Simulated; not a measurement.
**LaF3 (I4/mmm): a single-point run**

Aim: a sound single-point run of LaF3 (I4/mmm). The structure is shown as the input types it.

A COD entry behind a cell of this session may itself be a prediction, so a difference from it is no test against experiment.

Computed with an electronic-structure code (DFT r2SCAN, scalar-relativistic, plane waves, PAW, unless a step's input says otherwise).

1 further run of the same task is left out (it didn't finish).

### 1 The starting structure

It takes space group I4/mmm (No. 139, tetragonal). Conventional cell: a = 3.848 Å, b = 3.848 Å, c = 6.634 Å, α = 90.00°, β = 90.00°, γ = 90.00°. Around La (site symmetry 4/mmm) lie 12 F at 2.54 to 2.72 Å. Around F (site symmetry -4m2) lie 4 La at 2.54 Å and 4 F at 2.54 Å. F (site symmetry 4/mmm) has 8 F at 2.54 Å and 4 La at 2.72 Å as nearest neighbours.

As a file:

```cif
data_structure
_symmetry_space_group_name_H-M 'I4/mmm'
_symmetry_Int_Tables_number 139
_cell_length_a 3.8484
_cell_length_b 3.8484
_cell_length_c 6.6345
_cell_angle_alpha 90.000
_cell_angle_beta 90.000
_cell_angle_gamma 90.000
_cell_volume 98.26
loop_
_atom_site_label
_atom_site_type_symbol
_atom_site_symmetry_multiplicity
_atom_site_Wyckoff_symbol
_atom_site_fract_x
_atom_site_fract_y
_atom_site_fract_z
_atom_site_occupancy
La1 La 2 a 0.00000 0.00000 0.00000 1
F1 F 4 d 0.50000 0.00000 0.25000 1
F2 F 2 b 0.50000 0.50000 0.00000 1
```

### 2 The calculation

File input.yaml:

```yaml
crystal:
  lattice:
    - [-1.9241808268, 1.9241808268, 3.3172452441]
    - [1.9241808268, -1.9241808268, 3.3172452441]
    - [1.9241808268, 1.9241808268, -3.3172452441]
  atoms:
    - { symbol: La, position: [0.0, 0.0, 0.0] }
    - { symbol: F, position: [0.25, 0.75, 0.5] }
    - { symbol: F, position: [0.75, 0.25, 0.5] }
    - { symbol: F, position: [0.5, 0.5, 0.0] }
basis:
  ecutwfc: 500
  ecutrho_ratio: 4
kpoints:
  mp_grid: { grid: [1, 1, 1] }
hamiltonian:
  xc: r2scan
scf:
  occupations: { method: gaussian, width: 0.05 }
  max_iter: 60
output:
  forces: true
  stress: true
```

Launch:

```console
$ dft run input.yaml --threads 2 --pin off --max-ram 3072MiB --backend cpu --events-out ev --progress --plain --runs-dir out
```

What happens when this is run?

This run ends as converged. Convergence says nothing about whether the input makes sense.

The suspect setting: kpoints.mp_grid.grid is [1, 1, 1]. The zone is sampled at a single point, which suits only large cells or molecules.

Run again and compare: set kpoints.mp_grid.grid to [8, 8, 8].

Timing: one of the runs behind this, the r2SCAN single point (4 atoms in its input), took 30 s of wall time on 2 threads of Intel Xeon Platinum 8259CL (Skylake/Cascade Lake), with a peak memory of 0.61 GiB. The host was shared, so the time is rough. The program was a development build.
